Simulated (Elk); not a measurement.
## Ca: levels along high-symmetry lines

```yaml
crystal:
  lattice:
    - [1.97128, -3.39549, 0.00000]
    - [1.97128, 3.39549, 0.00000]
    - [0.00000, 0.00000, 6.50911]
  atoms:
    - { symbol: Ca, position: [0.83559, 0.16441, 0.25000] }
    - { symbol: Ca, position: [0.16441, 0.83559, 0.75000] }
```

Atom numbers follow the list: Ca1, Ca2.

The cell is the one relaxed in the Materials Project (mp-132), not relaxed further here; entries there can be hypothetical.

Method: DFT, PBE, all-electron APW+lo, Dirac cores, scalar-relativistic bands with second-variational spin-orbit coupling in Elk 11.2.3 with local patches.

The runs use a Γ-centred 9×9×5 k mesh, Fermi–Dirac smearing of 0.0544 eV, R·Kmax = 8 on the mean sphere radius, lmax = 10, no spin polarisation; local orbitals for empty d or f shells were added to the species files; no run of a second program bears this one out, and levels, gaps and moments can depend on Elk's basis and start; second-variational spin–orbit splittings of p shells run somewhat low.

Points in fractions of the reciprocal vectors of this cell: Γ (0, 0, 0), Y (-0.5, 0.5, 0), C0 (-0.334, 0.666, 0), Σ0 (0.334, 0.334, 0), Z (0, 0, 0.5), A0 (0.334, 0.334, 0.5), E0 (-0.334, 0.666, 0.5), T (-0.5, 0.5, 0.5). The path runs Γ–Y–C0–Σ0–Γ–Z–A0–E0–T. Energies are in eV from the Fermi level; (×n) counts levels within 4 meV of each other, which need not be degenerate by symmetry.

**Question.** Is there a gap?

**Answer.** None at this level of theory (metallic, semimetallic, or a small gap that the functional closes).

**Question.** List the levels between -20 and 10 eV at the symmetry points.

**Answer.** 
Γ: -4.01 (×2), -1.07 (×2), -0.28 (×2), 2.18 (×2), 2.23 (×2), 2.26 (×2), 2.50 (×2), 2.56 (×2), 2.93 (×2), 2.96 (×2), 3.73 (×2), 3.79 (×2), 4.89 (×2), 8.73 (×2), 9.62 (×2)
Y: -1.08 (×2), -0.69 (×2), 0.24 (×2), 0.39 (×2), 1.29 (×2), 1.82 (×2), 2.18 (×2), 3.96 (×2), 3.97 (×2), 3.99 (×2), 4.08 (×2), 4.20 (×2), 4.97 (×2), 5.52 (×2), 5.85 (×2), 5.87 (×2), 7.42 (×2), 8.79 (×2), 9.79 (×2)
C0: -0.24 (×2), -0.23 (×2), -0.19 (×2), 0.59 (×2), 1.40 (×2), 1.41 (×2), 2.03 (×2), 3.54 (×2), 3.59 (×2), 3.72 (×2), 3.98 (×2), 3.99 (×2), 4.58 (×2), 6.31 (×2), 6.64 (×2), 6.65 (×2), 6.85 (×2), 6.90 (×2), 8.07 (×2)
Σ0: -0.24 (×2), -0.23 (×2), -0.19 (×2), 0.59 (×2), 1.40 (×2), 1.41 (×2), 2.03 (×2), 3.54 (×2), 3.59 (×2), 3.72 (×2), 3.98 (×2), 3.99 (×2), 4.58 (×2), 6.31 (×2), 6.64 (×2), 6.65 (×2), 6.85 (×2), 6.90 (×2), 8.07 (×2)
Z: -3.04 (×4), 1.33 (×4), 2.22 (×4), 2.27 (×4), 3.54 (×4), 3.55 (×4), 7.09 (×4), 8.94 (×4)
A0: 0.14 (×2), 0.15 (×2), 0.35 (×2), 0.36 (×2), 0.48 (×4), 2.67 (×2), 2.68 (×2), 3.73 (×4), 4.67 (×2), 4.68 (×2), 5.00 (×2), 5.00 (×2), 5.57 (×4), 9.12 (×2), 9.12 (×2)
E0: 0.14 (×2), 0.15 (×2), 0.35 (×2), 0.36 (×2), 0.48 (×4), 2.67 (×2), 2.68 (×2), 3.73 (×4), 4.67 (×2), 4.68 (×2), 5.00 (×2), 5.00 (×2), 5.57 (×4), 9.12 (×2), 9.12 (×2)
T: -0.67 (×4), 0.10 (×4), 1.40 (×4), 2.80 (×4), 3.90 (×4), 4.02 (×4), 5.04 (×4), 7.82 (×4), 7.91 (×4), 9.75 (×4)

The Elk run behind this (2 atoms in its input) took 3.3 min on one thread of Arm Neoverse V1. The command was `OMP_NUM_THREADS=1 elk`. The host was shared with other jobs, which can slow a run.
